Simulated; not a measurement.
# KHg₂ (Imma)

Computed with an electronic-structure code, DFT r2SCAN, scalar-relativistic, plane waves, PAW.

Plane waves to 500 eV, a k mesh through Γ of 8×8×8 on the computed 6-atom cell and Gaussian smearing (0.10 eV); no spin polarisation.

The structure is relaxed at this level of theory with its symmetry kept. Whether it is the stable form of this composition wasn't checked.

```yaml
crystal:
  lattice:
    - [-2.60185, 3.98385, 4.56419]
    - [2.60185, -3.98385, 4.56419]
    - [2.60185, 3.98385, -4.56419]
  atoms:
    - { symbol: K, position: [0.29924, 0.54924, 0.75000] }
    - { symbol: K, position: [0.70076, 0.45076, 0.25000] }
    - { symbol: Hg, position: [0.10809, 0.16267, 0.94542] }
    - { symbol: Hg, position: [0.71725, 0.16267, 0.55458] }
    - { symbol: Hg, position: [0.28275, 0.83733, 0.44542] }
    - { symbol: Hg, position: [0.89191, 0.83733, 0.05458] }
```

```json
{
 "Space group": "Imma (No. 74)",
 "Volume per atom": "31.54 Å³",
 "Formation energy from the elements' standard states (Br, Hg as crystals; uncorrected)": "-0.299 eV/atom",
 "Generalised Kohn–Sham band gap": "none (metal)",
 "Density of states at the Fermi level": "3.46 states/eV per cell",
 "Bader charges (e)": "K (2 in the cell) 0.76, Hg (4 in the cell) -0.38"
}
```

Spin-orbit coupling is left out, which matters for the bands of heavy elements.

Cost: 1 run of about 8 core-minutes, on Arm Neoverse V1 (shared hosts).